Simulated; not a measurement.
# LaGePt (I4_1md): further runs, part 2 of 2

Earlier steps stand in the parts before.

## 3. Relaxation of cell and atoms, r2SCAN+D4

File input.yaml:

```yaml
crystal:
  lattice:
    - [-2.13972037, 2.13972037, 7.54132906]
    - [2.13972037, -2.13972037, 7.54132906]
    - [2.13972037, 2.13972037, -7.54132906]
  atoms:
    - { symbol: Pt, position: [0.08497258, 0.08497258, 0.0] }
    - { symbol: Pt, position: [0.83497258, 0.33497258, 0.5] }
    - { symbol: La, position: [0.49988497, 0.49988497, 0.0] }
    - { symbol: La, position: [0.24988497, 0.74988497, 0.5] }
    - { symbol: Ge, position: [0.91914145, 0.91914145, 0.0] }
    - { symbol: Ge, position: [0.66914145, 0.16914145, 0.5] }
hamiltonian:
  xc: r2scan
  pseudopotentials: { kind: paw }
  dispersion: d4
kpoints:
  mp_grid: { grid: [9, 9, 9] }
scf:
  occupations: { method: fermi_dirac, width: 0.05 }
output:
  forces: true
  stress: true
  eigenvalues: true
relax:
  f_tol: 0.01
  max_steps: 40
  cell: { stress_tol: 0.05 }
```

Potentials or basis: built-in PAW.

Run with:

```
$ dft run input.yaml --threads 2 --pin off --max-ram 5632MiB --backend cpu --events-out ev --progress --plain --runs-dir out
```

What it wrote:

```text
Warning: RAYON_NUM_THREADS=2 ignored (pool sized by the plan → 2); use --threads N
basis.fft_grid_basis auto: the FFT boxes are laid along the combinations [[1, 0, 1], [0, 1, 1], [0, 0, 1]] of the cell's own vectors, 4.279, 4.279 and 8.126 Å long. The dense box has 32×32×60 points. Along the cell's own vectors, as sized, it would have 60×60×60, 3.52 times as many. Of the 8 symmetry operations that the crystal satisfies within crystal.symmetry.tolerance (time reversal apart; of a slab, those that keep its plane) the dense box along the cell's own vectors carries 8, and the one as laid loses 6 of those. basis.fft_grid_basis: typed keeps the cell's own vectors: state it where this run's energies or levels are differenced outside the engine with another run's, or held beside a run that keeps those vectors.
Engine: dft, x86_64-unknown-linux-gnu
Pseudopotentials: kind: paw
Pseudopotential: Pt, paw, valence charge 18, recommended cutoff 500 eV (meta_gga), Pt.paw
Pseudopotential: La, paw, valence charge 11, recommended cutoff 500 eV (meta_gga), La.paw
Pseudopotential: Ge, paw, valence charge 14, recommended cutoff 500 eV (meta_gga), Ge.paw
Functional definition: r2SCAN
  parameter k0 = 0.174
  parameter k1 = 0.065
  parameter a1 = 4.9479
  exchange = r2scan_x(k0 = k0, k1 = k1, a1 = a1)
  correlation = r2scan_c
Crystal: 6 atoms, lattice volume = 138.109 Å³
Basis set: ecut = 500 eV, 3515 PW (Γ), FFT grids on a1+a3, a2+a3, a3, exchange–correlation on 128×128×240 points (64 copies of the dense FFT grid, shifted against one another)
Bands: 52, of which v1, the nominal top of the filled ones, is band 43 counted from 1 (42 counted from 0)
Symmetry: 8 space group operations
Space group: I41md (ITA 109), of the structure as read, at distance tolerance 5.2e-5 Å
[... 105 lines left out ...]
  atom   5  Ge     0.00000000     0.00000000    -0.00334405
  atom   6  Ge    -0.00000000    -0.00000000    -0.00334405
  max |Σ_I F_I| component: 3.63e-6 eV/Å
--- Stress (GPa, compression-positive) ---
       -0.002087      -0.000000      -0.000000
       -0.000000      -0.002087       0.000000
       -0.000000      -0.000000      -0.018218
  P = ⅓ Tr σ = -0.0075 GPa (-0.075 kbar)
--- Band table (eV; the first three rows and the last of 75) ---
  k-point 0: bands = ["-86.5395", "-86.5394", "-40.2239", "-40.2221", "-40.2183", "-40.2183", "-40.0692", "-40.0692", "-19.8128", "-19.7840", "-10.6414", "-10.6388", "-10.6292", "-10.6287", "-10.6284", "-10.6257", "-10.6257", "-10.6226", "-10.6226", "-10.6200", "-3.4203", "-3.0343", "-3.0343", "-2.9967", "-2.9860", "-2.9860", "3.4894", "5.0081", "8.4761", "8.8682", "9.5144", "9.5144", "9.9789", "10.1398", "10.4244", "10.4244", "10.4537", "10.6427", "10.9797", "13.5532", "13.5532", "14.3348", "14.3532", "14.3532", "14.4973", "14.9268", "16.2477", "16.2477", "16.2591", "16.3787", "16.3897", "16.4981"]
  k-point 1: bands = ["-86.5395", "-86.5394", "-40.2238", "-40.2221", "-40.2184", "-40.2184", "-40.0693", "-40.0693", "-19.8079", "-19.7814", "-10.6407", "-10.6383", "-10.6297", "-10.6288", "-10.6285", "-10.6263", "-10.6253", "-10.6233", "-10.6232", "-10.6199", "-3.3900", "-3.0837", "-3.0653", "-3.0385", "-3.0197", "-2.9852", "3.7180", "5.0188", "8.5994", "8.9531", "9.3628", "9.5941", "10.0269", "10.0747", "10.3121", "10.4624", "10.6125", "10.6946", "10.9575", "12.9228", "13.3099", "13.8569", "13.9780", "14.4629", "15.2344", "15.2793", "16.0699", "16.1841", "16.3054", "16.3391", "16.4149", "16.4920"]
  k-point 2: bands = ["-86.5395", "-86.5394", "-40.2235", "-40.2222", "-40.2188", "-40.2188", "-40.0695", "-40.0695", "-19.7956", "-19.7753", "-10.6389", "-10.6368", "-10.6303", "-10.6294", "-10.6279", "-10.6278", "-10.6261", "-10.6247", "-10.6243", "-10.6200", "-3.3179", "-3.1878", "-3.1364", "-3.1265", "-3.0936", "-2.9899", "4.2058", "5.0386", "8.6811", "9.1779", "9.2008", "9.9149", "9.9756", "9.9788", "10.4466", "10.5075", "10.6190", "10.6981", "11.1761", "12.3198", "12.4666", "13.1567", "13.9067", "14.3287", "15.2988", "15.7217", "16.0286", "16.0865", "16.1734", "16.3329", "16.4383", "16.4951"]
  k-point 74: bands = ["-86.5395", "-86.5395", "-40.2230", "-40.2229", "-40.2184", "-40.2183", "-40.0693", "-40.0692", "-19.7968", "-19.7963", "-10.6405", "-10.6404", "-10.6291", "-10.6290", "-10.6257", "-10.6251", "-10.6238", "-10.6237", "-10.6233", "-10.6230", "-3.2275", "-3.2129", "-3.0795", "-3.0438", "-3.0056", "-2.9691", "4.2325", "4.2644", "8.6337", "8.8100", "9.3562", "9.4314", "10.1155", "10.1947", "10.4686", "10.5526", "10.5927", "10.6518", "12.1066", "12.1514", "13.2101", "13.4379", "14.1940", "14.4220", "14.9693", "15.1866", "16.2251", "16.2306", "16.3756", "16.3872", "16.4123", "16.4188"]
--- Relaxed structure (4 steps of the walk, 4 accepted, 1 SCFs on fresh bases) ---
  F+E_penalty+E_count = -46216.83459647 eV   max|allowed force component| = 7.603e-3 eV/Å   (the final SCF, on the basis selected at the relaxed cell)
  cell:  # Å, volume = 137.2677 Å³
    - [-2.138476786592392, 2.138476786592392, 7.50411200520024]
    - [2.138476786592392, -2.138476786592392, 7.50411200520024]
    - [2.138476786592392, 2.138476786592392, -7.50411200520024]
  atoms:
    - { symbol: Pt, position: [0.08525341273527333, 0.08525341273527333, -2.685909107888885e-34] }
    - { symbol: Pt, position: [0.8352534127352733, 0.33525341273527337, 0.49999999999999994] }
    - { symbol: La, position: [0.4996670691246638, 0.4996670691246638, 2.35076126728273e-34] }
    - { symbol: La, position: [0.2496670691246639, 0.7496670691246639, 0.49999999999999994] }
    - { symbol: Ge, position: [0.9190785181400629, 0.9190785181400629, 8.82131279802065e-34] }
    - { symbol: Ge, position: [0.6690785181400628, 0.16907851814006286, 0.49999999999999994] }
```

It took 3.8 min on 2 threads of Intel Xeon Platinum 8375C at 2.90GHz (Ice Lake), shared host; peak memory 1 GiB.

Results:

- Free energy: -46216.8346 eV
- Relaxed volume: 22.88 Å³/atom
- Relaxed cell: a = 8.091 Å, b = 8.091 Å, c = 8.091 Å, α = 149.35°, β = 149.35°, γ = 43.90°
- Space group after relaxing (to 0.05 Å): I4_1md (No. 109)
- Energy gained by relaxing: 0.4 meV/atom
- Ionic steps: 5
- Pressure after relaxing: 0.0 GPa
- Largest force after relaxing: 0.008 eV/Å
- Band gap on the k mesh: none (metal or under the smearing width)

Forces on the atoms (eV/Å):
```
Pt   0.000  0.000  0.008
Pt   0.000  0.000  0.008
La   0.000  0.000 -0.004
La   0.000  0.000 -0.004
Ge   0.000  0.000 -0.003
Ge   0.000  0.000 -0.003
```

Step by step:
```csv
step,energy change (eV),largest force (eV/Å),volume (Å³)
1,0.0000,0.0146,138.11
2,-0.0016,0.0115,136.51
3,-0.0028,0.0110,137.24
4,-0.0029,0.0076,137.27
5,-0.0026,0.0076,137.27
```

Final structure:
```xyz
6
Lattice="-2.1385 2.1385 7.5041 2.1385 -2.1385 7.5041 2.1385 2.1385 -7.5041" Properties=species:S:1:pos:R:3 pbc="T T T"
Pt    0.0000    0.0000    1.2795
Pt    0.0000    2.1385    5.0316
La    0.0000    0.0000    7.4991
La    2.1385    0.0000    3.7471
Ge    0.0000    0.0000   13.7937
Ge    0.0000    2.1385    2.5376
```

Caveat: the magnetic or orbital state may not be the lowest; the plane-wave basis is chosen anew once the cell has moved, so the energies of steps on either side of that aren't comparable; pairwise dispersion overbinds metals, which lowers pressure and volume; the PAW data sets come from PBE, with cores solved anew for the run's functional, which leaves a small shift of forces and pressure.

## 4. Relaxation of cell and atoms, r2SCAN+rVV10

Changes to input.yaml since step 3:

```diff
@@ -15,3 +15,3 @@
   pseudopotentials: { kind: paw }
-  dispersion: d4
+  dispersion: rvv10
 kpoints:
@@ -24,2 +24,6 @@
   eigenvalues: true
+  write_density: true
+  write_potential: true
+  elf: true
+  volumetric_format: npy
 relax:
```

Run with:

```
$ dft run input.yaml --threads 2 --pin off --max-ram 5632MiB --backend cpu --events-out ev --progress --plain --runs-dir out
```

Wall time 6.2 min (2 threads of Intel Xeon Platinum 8375C at 2.90GHz (Ice Lake), shared host); peak memory 1.3 GiB.

Results (log left out):

- Free energy: -46203.3021 eV
- Relaxed volume: 22.80 Å³/atom
- Relaxed cell: a = 8.083 Å, b = 8.083 Å, c = 8.083 Å, α = 149.36°, β = 149.36°, γ = 43.88°
- Space group after relaxing (to 0.05 Å): I4_1md (No. 109)
- Energy gained by relaxing: 0.9 meV/atom
- Ionic steps: 5
- Pressure after relaxing: 0.0 GPa
- Largest force after relaxing: 0.009 eV/Å
- Band gap on the k mesh: none (metal or under the smearing width)

Forces in eV/Å, atoms in the order of the input:
```
Pt   0.000  0.000  0.009
Pt   0.000  0.000  0.009
La   0.000  0.000 -0.005
La   0.000  0.000 -0.005
Ge   0.000  0.000 -0.003
Ge   0.000  0.000 -0.003
```

The path:
```
step  energy change (eV)  largest force (eV/Å)  volume (Å³)
   1              0.0000                0.0146       138.11
   2             -0.0026                0.0087       135.59
   3             -0.0058                0.0114       136.77
   4             -0.0058                0.0086       136.77
   5             -0.0054                0.0086       136.77
```

Final structure:
```
CELL_PARAMETERS angstrom
-2.13553 2.13553 7.49779
2.13553 -2.13553 7.49779
2.13553 2.13553 -7.49779
ATOMIC_POSITIONS crystal
Pt 0.08521 0.08521 0.00000
Pt 0.83521 0.33521 0.50000
La 0.49971 0.49971 0.00000
La 0.24971 0.74971 0.50000
Ge 0.91908 0.91908 0.00000
Ge 0.66908 0.16908 0.50000
```

Levels at points of the mesh, in eV from the Fermi level:
| k point | band 40 | band 41 | band 42 | band 43 | band 44 | band 45 | band 46 | band 47 |
| --- | --- | --- | --- | --- | --- | --- | --- | --- |
| (0.00, 0.00, 0.00) | -0.40 | -0.40 | 0.37 | 0.40 | 0.40 | 0.54 | 0.96 | 2.33 |

Caveat: the magnetic or orbital state may not be the lowest; the plane-wave basis is chosen anew once the cell has moved, so the energies of steps on either side of that aren't comparable; pairwise dispersion overbinds metals, which lowers pressure and volume; the PAW data sets come from PBE, with cores solved anew for the run's functional, which leaves a small shift of forces and pressure. Spin-orbit coupling is left out, which matters for the levels of La, Pt.

## 5. Overview

| level | gap on the mesh (eV) | pressure (GPa) | relaxed volume (Å³/atom) | largest force (eV/Å) |
| --- | --- | --- | --- | --- |
| r2SCAN+D3(BJ)-ATM | none | 0.0 | 22.84 | 0.01 |
| r2SCAN+D4 | none | 0.0 | 22.88 | 0.01 |
| r2SCAN+rVV10 | none | 0.0 | 22.80 | 0.01 |

Alike in all rows: task relaxation of cell and atoms; potentials or basis built-in PAW; no spin polarisation; cell relaxed; k mesh 9 × 9 × 9; cutoff (eV) 500; smearing fermi-dirac 0.05 eV.

Caveats: the magnetic or orbital state may not be the lowest; the plane-wave basis is chosen anew once the cell has moved, so the energies of steps on either side of that aren't comparable; pairwise dispersion overbinds metals, which lowers pressure and volume; the PAW data sets come from PBE, with cores solved anew for the run's functional, which leaves a small shift of forces and pressure.

Absolute energies hang on the potentials; compare differences alone.
